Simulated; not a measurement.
# Al2O3 (R-3): notebook

Aim: see how the results for Al2O3 move with the level of theory and the settings. Levels: BLYP, PBE. Tasks: relaxation of cell and atoms, single point.

Everything below comes from runs of the program. Logs are shortened: lines on timing, memory, paths and dates and some standing lists are left out, and cuts for length are marked.

### 1 Starting point

Symmetry: R-3, No. 148, trigonal system. Conventional cell: a = 4.798 Å, b = 4.798 Å, c = 13.388 Å, α = 90.00°, β = 90.00°, γ = 120.00°. Around Al (site symmetry 3) lie 6 O at 1.83 to 2.00 Å. Al (site symmetry -3) is surrounded by 6 O at 1.92 Å. Around Al (site symmetry -3) lie 6 O at 1.91 Å. O (site symmetry 1) has 4 Al at 1.83 to 2.00 Å as nearest neighbours.

Measurements of this composition are mostly on another form, of space group No. 167.

### 2 Relaxation of cell and atoms, BLYP

File input.yaml:

```yaml
crystal:
  lattice:
    - [2.3988000139, 1.3849478338, 4.4627087]
    - [-2.3988000139, 1.3849478338, 4.4627087]
    - [0.0, -2.7698956675, 4.4627087]
  atoms:
    - { symbol: Al, position: [0.69319815, 0.69319815, 0.69319815] }
    - { symbol: Al, position: [0.30680185, 0.30680185, 0.30680185] }
    - { symbol: Al, position: [0.5, 0.5, 0.5] }
    - { symbol: Al, position: [0.0, 0.0, 0.0] }
    - { symbol: O, position: [0.10797252, 0.39603771, 0.72036147] }
    - { symbol: O, position: [0.27963853, 0.89202748, 0.60396229] }
    - { symbol: O, position: [0.60396229, 0.27963853, 0.89202748] }
    - { symbol: O, position: [0.39603771, 0.72036147, 0.10797252] }
    - { symbol: O, position: [0.72036147, 0.10797252, 0.39603771] }
    - { symbol: O, position: [0.89202748, 0.60396229, 0.27963853] }
hamiltonian:
  xc: blyp
  pseudopotentials: { kind: paw }
kpoints:
  mp_grid: { grid: [7, 7, 7] }
scf:
  occupations: { method: fermi_dirac, width: 0.05 }
output:
  forces: true
  stress: true
  eigenvalues: true
relax:
  f_tol: 0.01
  max_steps: 40
  cell: { stress_tol: 0.05 }
```

Potentials or basis: built-in PAW.

Run with:

```sh
> dft run input.yaml --threads 4 --pin off --max-ram 11264MiB --backend cpu --events-out ev --progress --plain --runs-dir out
```

The log of the run:

```text
Warning: RAYON_NUM_THREADS=4 ignored (pool sized by the plan → 4); use --threads N
Engine: dft, x86_64-unknown-linux-gnu
Pseudopotentials: kind: paw
Pseudopotential: Al, paw, valence charge 3, recommended cutoff 420 eV (normal), Al.paw
Pseudopotential: O, paw, valence charge 6, recommended cutoff 420 eV (normal), O.paw
Functional definition: BLYP
  parameter beta = 0.0042
  parameter a = 0.04918
  parameter b = 0.132
  parameter c = 0.2533
  parameter d = 0.349
  exchange = b88_x(beta = beta)
  correlation = lyp_c(a = a, b = b, c = c, d = d)
Crystal: 10 atoms, lattice volume = 88.956 Å³
Basis set: ecut = 420 eV, 1725 PW (Γ), exchange–correlation on 72×72×72 points (8 copies of the dense FFT grid, shifted against one another)
Bands: 34, of which v1, the nominal top of the filled ones, is band 24 counted from 1 (23 counted from 0)
Symmetry: 6 space group operations
Space group: R-3 (ITA 148), of the structure as read, at distance tolerance 4.5e-5 Å
k-points: 60 of 343
Non-local potential: Al, projectors of the file, l = 0: 2, l = 1: 2, l = 2: 1
Non-local potential: O, projectors of the file, l = 0: 2, l = 1: 2, l = 2: 1
PAW form: soft (Blöchl's): semilocal exchange-correlation on the pseudo side does not see the compensation charge
PAW frozen core: Al, regenerated for the run's functional, and the local potential with it (the file was generated under x = pbe(κ = 0.804, μ = 0.2195149727645171), c = pbe(β = 0.06672455060314922))
PAW frozen core: O, regenerated for the run's functional, and the local potential with it (the file was generated under x = pbe(κ = 0.804, μ = 0.2195149727645171), c = pbe(β = 0.06672455060314922))
PAW one-centre angular grid: Al, 110 points (default); XC on 64 Gauss nodes
PAW one-centre angular grid: O, 110 points (default); XC on 64 Gauss nodes
Initial density: superposition of atomic densities (neutral atoms: chi_scale 0, normalization atom), corrected by the library's trained network
Initial wavefunctions: pseudopotential atomic-orbital guess
Functional: x = b88, c = lyp
SCF iter   1: F=—  HF=-5594.299093 eV  |F-HF|=—  |Δ(HF+E_count)|=         —  Δρ=2.05e-2  dr2=2.48e-1  ethr=1.77e-3  ⟨swp⟩=7.3  Hψ=10882  notcnv=0  defer=27
preconditioner: auto → Resta (q_TF=auto, 2.462 Å⁻¹)  ε∞=3.4  [insulator: Δε(μ)=6.427 eV  Ē_g=17.652 eV  σ=0.050 eV  W_gap=1.00  n_scr=20 (ndim 8)  ℏωp=27.3 eV  f_vac=0.004  D(μ)=0.00/eV (n_scr^D=0)  ε∞_Penn≈3.4]
SCF iter   2: F=—  HF=-5594.222932 eV  |F-HF|=—  |Δ(HF+E_count)|=   7.62e-2  Δρ=2.33e-3  dr2=3.30e-3  ethr=5.17e-4  ⟨swp⟩=2.4  Hψ=3944  notcnv=0  defer=220
SCF iter   3: F=—  HF=-5594.223679 eV  |F-HF|=—  |Δ(HF+E_count)|=   7.47e-4  Δρ=1.31e-3  dr2=1.18e-3  ethr=6.87e-6  ⟨swp⟩=2.5  Hψ=3170  notcnv=0  defer=220
SCF iter   4: F=—  HF=-5594.224189 eV  |F-HF|=—  |Δ(HF+E_count)|=   5.10e-4  Δρ=1.92e-4  dr2=2.72e-5  ethr=2.46e-6  ⟨swp⟩=2.9  Hψ=3659  notcnv=0  defer=220
SCF iter   5: F=—  HF=-5594.224186 eV  |F-HF|=—  |Δ(HF+E_count)|=   2.80e-6  Δρ=2.32e-5  dr2=4.54e-7  ethr=5.66e-8  ⟨swp⟩=3.0  Hψ=3624  notcnv=0  defer=220
SCF iter   6: F=-5594.224187 eV  HF=-5594.224187 eV  |F-HF|=8.36e-9  |Δ(HF+E_count)|=   2.30e-7  Δρ=3.66e-6  dr2=1.25e-8  ethr=2.08e-10  ⟨swp⟩=11.4  Hψ=10186  notcnv=0
SCF 1 converged in 6 iterations: F = -5594.224187 eV  dr2 = 1.25e-8
relax step   1: F+E_penalty+E_count = -5594.22418656 eV  Δ(F+E_penalty+E_count) = +0.000e0 eV  max|allowed force component| = 2.031e-1 eV/Å  Δτ_max = 0.0000 Å  P = +11.616 GPa  Ω = 88.956 Å³  (6 SCF iters, dr2 threshold 1.00e-7 eV, accepted)
Crystal: 10 atoms, lattice volume = 90.970 Å³
Basis set: ecut = 420 eV, 1761 PW (Γ), exchange–correlation on 72×72×72 points (8 copies of the dense FFT grid, shifted against one another)
Initial density: handed on by an earlier stage of this run
Initial wavefunctions: those handed on with the density
iter 1 solved again at ethr=4.15e-5 eV; its pass at ethr=3.10e-3 eV (dr2=1.99e-2 eV) is discarded
SCF iter   1: F=—  HF=-5594.324510 eV  |F-HF|=—  |Δ(HF+E_count)|=         —  Δρ=4.97e-3  dr2=1.99e-2  ethr=4.15e-5  ⟨swp⟩=2.2  Hψ=9866  notcnv=0
preconditioner: auto → Resta (q_TF=auto, 2.453 Å⁻¹)  ε∞=3.4  [insulator: Δε(μ)=6.001 eV  Ē_g=17.254 eV  σ=0.050 eV  W_gap=1.00  n_scr=20 (ndim 8)  ℏωp=27.0 eV  f_vac=0.009  D(μ)=0.00/eV (n_scr^D=0)  ε∞_Penn≈3.4]
SCF iter   2: F=—  HF=-5594.318172 eV  |F-HF|=—  |Δ(HF+E_count)|=   6.34e-3  Δρ=1.21e-3  dr2=1.03e-3  ethr=4.15e-5  ⟨swp⟩=2.0  Hψ=3710  notcnv=0
SCF iter   3: F=—  HF=-5594.317860 eV  |F-HF|=—  |Δ(HF+E_count)|=   3.12e-4  Δρ=6.17e-4  dr2=3.40e-4  ethr=2.14e-6  ⟨swp⟩=1.9  Hψ=3104  notcnv=0
SCF iter   4: F=—  HF=-5594.317770 eV  |F-HF|=—  |Δ(HF+E_count)|=   8.99e-5  Δρ=8.17e-5  dr2=5.96e-6  ethr=7.09e-7  ⟨swp⟩=2.1  Hψ=3489  notcnv=0
SCF iter   5: F=-5594.317771 eV  HF=-5594.317771 eV  |F-HF|=9.76e-9  |Δ(HF+E_count)|=   1.68e-6  Δρ=1.43e-5  dr2=1.04e-7  ethr=2.08e-9  ⟨swp⟩=8.1  Hψ=10254  notcnv=0
SCF 2 converged in 5 iterations: F = -5594.317771 eV  dr2 = 1.04e-7
[... 64 lines left out ...]
SCF 8 converged in 4 iterations: F = -5594.386666 eV  dr2 = 2.15e-7
relax step   8: F+E_penalty+E_count = -5594.38666566 eV  Δ(F+E_penalty+E_count) = +1.244e-3 eV  max|allowed force component| = 3.465e-3 eV/Å  Δτ_max = 0.0021 Å  P = +0.054 GPa  Ω = 93.711 Å³  energy of the carried Pulay correction = -1.971e-3 eV  (4 SCF iters, dr2 threshold 1.00e-6 eV, accepted)
Crystal: 10 atoms, lattice volume = 93.733 Å³
iter 1 solved again at ethr=8.03e-9 eV; its pass at ethr=3.10e-3 eV (dr2=3.86e-6 eV) is discarded
SCF iter   1: F=—  HF=-5594.386561 eV  |F-HF|=—  |Δ(HF+E_count)|=         —  Δρ=5.78e-5  dr2=3.77e-6  ethr=8.03e-9  ⟨swp⟩=2.7  Hψ=8576  notcnv=0
preconditioner: auto → Resta (q_TF=auto, 2.440 Å⁻¹)  ε∞=3.5  [insulator: Δε(μ)=5.673 eV  Ē_g=16.919 eV  σ=0.050 eV  W_gap=1.00  n_scr=20 (ndim 8)  ℏωp=26.6 eV  f_vac=0.007  D(μ)=0.00/eV (n_scr^D=0)  ε∞_Penn≈3.5]
SCF iter   2: F=—  HF=-5594.386537 eV  |F-HF|=—  |Δ(HF+E_count)|=   2.40e-5  Δρ=2.06e-5  dr2=5.89e-7  ethr=7.85e-9  ⟨swp⟩=2.2  Hψ=3061  notcnv=0
SCF iter   3: F=—  HF=-5594.386537 eV  |F-HF|=—  |Δ(HF+E_count)|=   1.09e-7  Δρ=8.43e-6  dr2=1.11e-7  ethr=1.23e-9  ⟨swp⟩=2.7  Hψ=3188  notcnv=0
SCF iter   4: F=-5594.386537 eV  HF=-5594.386537 eV  |F-HF|=1.10e-9  |Δ(HF+E_count)|=   5.56e-9  Δρ=2.15e-6  dr2=4.71e-9  ethr=3.18e-11  ⟨swp⟩=3.4  Hψ=8047  notcnv=0
SCF 9 converged in 4 iterations: F = -5594.386537 eV  dr2 = 4.71e-9
relax step   9: F+E_penalty+E_count = -5594.38653674 eV  Δ(F+E_penalty+E_count) = +1.289e-4 eV  max|allowed force component| = 1.660e-4 eV/Å  Δτ_max = 0.0003 Å  P = +0.000 GPa  Ω = 93.733 Å³  energy of the carried Pulay correction = -2.106e-3 eV  (4 SCF iters, dr2 threshold 1.53e-8 eV, accepted)
iter 1 solved again at ethr=6.18e-8 eV; its pass at ethr=3.10e-3 eV (dr2=2.97e-5 eV) is discarded
SCF iter   1: F=—  HF=-5594.388662 eV  |F-HF|=—  |Δ(HF+E_count)|=         —  Δρ=7.43e-5  dr2=3.06e-7  ethr=6.18e-8  ⟨swp⟩=3.4  Hψ=16782  notcnv=0
preconditioner: auto → Resta (q_TF=auto, 2.440 Å⁻¹)  ε∞=3.5  [insulator: Δε(μ)=5.674 eV  Ē_g=16.920 eV  σ=0.050 eV  W_gap=1.00  n_scr=20 (ndim 8)  ℏωp=26.6 eV  f_vac=0.007  D(μ)=0.00/eV (n_scr^D=0)  ε∞_Penn≈3.5]
SCF iter   2: F=—  HF=-5594.388685 eV  |F-HF|=—  |Δ(HF+E_count)|=   2.34e-5  Δρ=3.67e-5  dr2=7.39e-8  ethr=6.38e-10  ⟨swp⟩=2.0  Hψ=3121  notcnv=0
SCF iter   3: F=—  HF=-5594.388700 eV  |F-HF|=—  |Δ(HF+E_count)|=   1.52e-5  Δρ=8.42e-6  dr2=5.37e-9  ethr=1.54e-10  ⟨swp⟩=2.7  Hψ=3682  notcnv=0
SCF iter   4: F=-5594.388701 eV  HF=-5594.388701 eV  |F-HF|=6.18e-10  |Δ(HF+E_count)|=   7.08e-7  Δρ=3.78e-7  dr2=8.47e-11  ethr=1.00e-12  ⟨swp⟩=5.2  Hψ=9538  notcnv=0
SCF 10 converged in 4 iterations: F = -5594.388701 eV  dr2 = 8.47e-11
relax step  10: F+E_penalty+E_count = -5594.38870106 eV  Δ(F+E_penalty+E_count) = -2.164e-3 eV  max|allowed force component| = 3.358e-4 eV/Å  Δτ_max = 0.0000 Å  P = +0.018 GPa  Ω = 93.733 Å³  stress off target by 2.44e-2 GPa  SCF on the basis re-selected at this cell (its energy is not comparable with the rows above)  (4 SCF iters)
basis re-selected at this cell: Δ(F+E_penalty+E_count) = -2.164e-3 eV, ΔP = +0.018 GPa vs the last step (what re-selecting the basis moved, of the pressure what is left beyond the Pulay correction that the steps carried, after the strain that the cell walked since its last selection, with what the two solves' SCF thresholds leave and, on support functions, any second-order correction that the steps lacked; it is no measure of the basis error at this ecutwfc). This SCF's stress stands 2.44e-2 GPa from its target on what of the cell is left free (relax.cell.stress_tol is 5.00e-2 GPa) and its largest allowed force component is 3.36e-4 eV/Å (relax.f_tol is 1.00e-2 eV/Å): within both
SCF converged after 4 iterations
Free energy (F): -5594.388701 eV
Harris-Foulkes:  -5594.388701 eV  (|F-HF|=6.18e-10)
Internal energy: -5594.388701 eV  (E = F + TS)
E sigma→0 (E₀):  -5594.388701 eV
Fermi energy:    9.612656 eV
--- Per-component energies (eV) ---
  E_band       = 28.026744
  E_kinetic    = 1177.323583
  E_local      = -2214.100893  (includes V_loc(G=0)·N_el)
  E_nonlocal   = 328.901824
  E_hartree    = 828.047443
  E_xc         = -604.026131
  E_vxc        = -683.190269  (∫ρ·V_xc dr)
  E_paw        = -2855.403087  (= ΣΔE_a)
  E_vpaw       = -237.018100  (= ΣTr[D̂ρ^β])
  E_aug_tail   = 0.015531  (compensation charges beyond the density's cutoff)
  E_ewald      = -2255.211767
  E_core_change = 0.064796  (= ΣΔE_core)
  E_smearing   = -0.000000  (= −TS)
  E_closure    = -0.000000  (closes the sum)
  Σ components = -5594.388701   (vs F -5594.388701, Δ=0.00e0)
--- Forces (eV/Å), atoms counted from 1 ---
  atom   1  Al    -0.00000000    -0.00000000    -0.00016046
  atom   2  Al     0.00000000     0.00000000     0.00016046
  atom   3  Al     0.00000000     0.00000000    -0.00000000
  atom   4  Al     0.00000000     0.00000000    -0.00000000
  atom   5  O     -0.00000458     0.00019479    -0.00033580
  atom   6  O      0.00016640     0.00010136     0.00033580
  atom   7  O     -0.00017098     0.00009343     0.00033580
  atom   8  O      0.00017098    -0.00009343    -0.00033580
  atom   9  O     -0.00016640    -0.00010136    -0.00033580
  atom  10  O      0.00000458    -0.00019479     0.00033580
  max |Σ_I F_I| component: 1.85e-18 eV/Å
--- Stress (GPa, compression-positive) ---
        0.015234      -0.000026      -0.000000
        0.000026       0.015234       0.000000
       -0.000000       0.000000       0.024441
  P = ⅓ Tr σ = 0.0183 GPa (0.183 kbar)
--- Band table (eV; the first three rows and the last of 60) ---
  k-point 0: bands = ["-12.0483", "-9.8848", "-9.5785", "-9.5785", "-9.5736", "-9.5736", "0.4076", "1.4393", "1.9421", "1.9421", "2.2129", "2.5484", "2.5484", "3.7124", "4.0578", "5.3685", "5.3685", "5.7402", "5.7402", "5.9530", "5.9530", "6.6212", "6.6598", "6.6598", "12.3475", "15.5882", "17.0507", "18.1306", "18.1306", "18.2496", "18.5589", "19.0617", "19.3583", "19.3583"]
  k-point 1: bands = ["-11.9553", "-9.9182", "-9.7520", "-9.7097", "-9.4985", "-9.4663", "0.4664", "1.3381", "1.7217", "1.8994", "2.4154", "2.7100", "2.8517", "3.9767", "4.3648", "5.0818", "5.2358", "5.6219", "5.7319", "5.7881", "5.8544", "6.4262", "6.6257", "6.6560", "12.7986", "15.8776", "16.6957", "17.7029", "18.0025", "18.1036", "18.6225", "19.0032", "19.4340", "19.7928"]
  k-point 2: bands = ["-11.6892", "-10.2457", "-9.8315", "-9.7597", "-9.4929", "-9.4222", "0.6215", "1.0849", "1.7682", "2.0128", "2.3451", "3.2883", "3.5061", "4.3568", "4.5863", "4.7015", "4.9144", "5.1370", "5.4796", "5.7116", "5.8418", "6.1905", "6.5554", "6.5908", "13.8178", "16.2042", "16.3615", "16.8863", "17.5771", "17.8973", "18.6896", "18.8670", "19.2808", "19.7648"]
  k-point 59: bands = ["-11.6091", "-10.4139", "-9.8283", "-9.7657", "-9.4626", "-9.4271", "0.9599", "1.5312", "2.2144", "2.4282", "2.7560", "2.8422", "3.2477", "3.8533", "4.0749", "4.5338", "4.7814", "5.0407", "5.4389", "5.5137", "5.7763", "5.8637", "6.4392", "6.5727", "14.7978", "15.1427", "16.6987", "17.7044", "18.0513", "18.3685", "18.5880", "18.8452", "19.4726", "19.6099"]
--- Relaxed structure (8 steps of the walk, 8 accepted, 2 SCFs on fresh bases) ---
  F+E_penalty+E_count = -5594.38870106 eV   max|allowed force component| = 3.358e-4 eV/Å   (the final SCF, on the basis selected at the relaxed cell)
  cell:  # Å, volume = 93.7328 Å³
    - [2.439097746911952, 1.4082137407764115, 4.548232126672886]
    - [-2.439097746911952, 1.4082137407764115, 4.548232126672886]
    - [1.1444419117024558e-19, -2.816427481501865, 4.548232126688663]
  atoms:
    - { symbol: Al, position: [0.6939052818112481, 0.6939052818112481, 0.693905281811248] }
    - { symbol: Al, position: [0.306094718188752, 0.306094718188752, 0.3060947181887519] }
    - { symbol: Al, position: [0.5, 0.5, 0.4999999999999999] }
    - { symbol: Al, position: [1.9148460967784267e-20, -1.5032291416251446e-20, 3.1414844992549226e-20] }
    - { symbol: O, position: [0.10701216811875558, 0.3967692890099713, 0.7195587725904253] }
    - { symbol: O, position: [0.2804412274095747, 0.8929878318812448, 0.6032307109900288] }
    - { symbol: O, position: [0.6032307109900289, 0.28044122740957467, 0.8929878318812444] }
    - { symbol: O, position: [0.3967692890099711, 0.7195587725904253, 0.10701216811875536] }
    - { symbol: O, position: [0.7195587725904254, 0.10701216811875547, 0.39676928900997105] }
    - { symbol: O, position: [0.8929878318812443, 0.6032307109900287, 0.28044122740957445] }
```

Wall time 25 s (4 threads of Intel Xeon Platinum 8259CL at 2.50GHz (Skylake/Cascade Lake), shared host); peak memory 0.57 GiB.

Results:

```
Free energy                            : -5594.3887 eV
Relaxed volume                         : 9.37 Å³/atom
Relaxed cell                           : a = 5.350 Å, b = 5.350 Å, c = 5.350 Å, α = 54.25°, β = 54.25°, γ = 54.25°
Space group after relaxing (to 0.05 Å) : R-3 (No. 148)
Energy gained by relaxing              : 16.5 meV/atom
Ionic steps                            : 10
Pressure after relaxing                : 0.0 GPa
Band gap on the k mesh                 : 5.67 eV, indirect (least direct gap 5.69 eV)
```

Step by step:
```tsv
step	energy change (eV)	largest force (eV/Å)	volume (Å³)
1	0.0000	0.2304	88.96
2	-0.0936	0.1753	90.97
3	-0.1271	0.0879	93.30
4	-0.1268	0.0563	93.44
5	-0.1278	0.0173	93.29
6	-0.1275	0.0048	93.39
7	-0.1637	0.0085	93.39
8	-0.1625	0.0035	93.71
9	-0.1624	0.0002	93.73
10	-0.1645	0.0004	93.73
```

Final structure:
```yaml
crystal:
  lattice:
    - [2.43910, 1.40821, 4.54823]
    - [-2.43910, 1.40821, 4.54823]
    - [0.00000, -2.81643, 4.54823]
  atoms:
    - { symbol: Al, position: [0.69391, 0.69391, 0.69391] }
    - { symbol: Al, position: [0.30609, 0.30609, 0.30609] }
    - { symbol: Al, position: [0.50000, 0.50000, 0.50000] }
    - { symbol: Al, position: [0.00000, 0.00000, 0.00000] }
    - { symbol: O, position: [0.10701, 0.39677, 0.71956] }
    - { symbol: O, position: [0.28044, 0.89299, 0.60323] }
    - { symbol: O, position: [0.60323, 0.28044, 0.89299] }
    - { symbol: O, position: [0.39677, 0.71956, 0.10701] }
    - { symbol: O, position: [0.71956, 0.10701, 0.39677] }
    - { symbol: O, position: [0.89299, 0.60323, 0.28044] }
```

Levels at points of the mesh, in eV from the valence-band top:
```tsv
k point	band 20	band 21	band 22	band 23	band 24	band 25	band 26	band 27	band 28	band 29
(0.00, 0.00, 0.00)	-0.72	-0.72	-0.05	-0.01	-0.01	5.67	8.91	10.38	11.46	11.46
```

Caveat: odd divisions of the mesh miss points on the zone boundary, where band edges often lie, so the gap on the mesh can be too wide; the plane-wave basis is chosen anew once the cell has moved, so the energies of steps on either side of that aren't comparable; the pressure holds a Pulay correction of +1.0 GPa for the finite cutoff; the PAW data sets come from PBE, with cores solved anew for the run's functional, which leaves a small shift of forces and pressure. As with any semilocal functional, this BLYP gap is likely too small.

### 3 Single point, PBE

input.yaml: that of step 2 with these lines changed.

```diff
@@ -17,3 +17,3 @@
 hamiltonian:
-  xc: blyp
+  xc: pbe
   pseudopotentials: { kind: paw }
@@ -23,2 +23,4 @@
   occupations: { method: fermi_dirac, width: 0.05 }
+basis:
+  ecutwfc: "800 eV"
 output:
@@ -27,5 +29 @@
   eigenvalues: true
-relax:
-  f_tol: 0.01
-  max_steps: 40
-  cell: { stress_tol: 0.05 }
```

Potentials or basis: built-in PAW.

Run with:

```sh
> dft run input.yaml --threads 4 --pin off --max-ram 11264MiB --backend cpu --events-out ev --progress --plain --runs-dir out
```

Run time: 5.9 s. Hardware: 4 threads of Intel Xeon Platinum 8259CL at 2.50GHz (Skylake/Cascade Lake), shared host; peak memory 0.82 GiB.

The run converged. Its results:

```
Free energy            : -5568.9301 eV
Pressure               : 8.0 GPa
Largest force          : 0.248 eV/Å
Band gap on the k mesh : 6.07 eV, indirect (least direct gap 6.09 eV)
```

Forces on the atoms (eV/Å):
```
Al   0.000  0.000  0.048
Al   0.000  0.000 -0.048
Al   0.000  0.000  0.000
Al   0.000  0.000  0.000
O    0.022 -0.091  0.230
O   -0.068 -0.065 -0.230
O    0.090 -0.027 -0.230
O   -0.090  0.027  0.230
O    0.068  0.065  0.230
O   -0.022  0.091 -0.230
```

Stress tensor (GPa, compression positive):
```
8.10 0.00 0.00
0.00 8.10 0.00
0.00 0.00 7.86
```

Levels at points of the mesh, in eV from the valence-band top:
| k point | band 22 | band 23 | band 24 | band 25 | band 26 | band 27 |
| --- | --- | --- | --- | --- | --- | --- |
| (0.00, 0.00, 0.00) | -0.04 | -0.01 | -0.01 | 6.07 | 9.04 | 10.92 |

Caveat: odd divisions of the mesh miss points on the zone boundary, where band edges often lie, so the gap on the mesh can be too wide. A k mesh can miss the band edges.
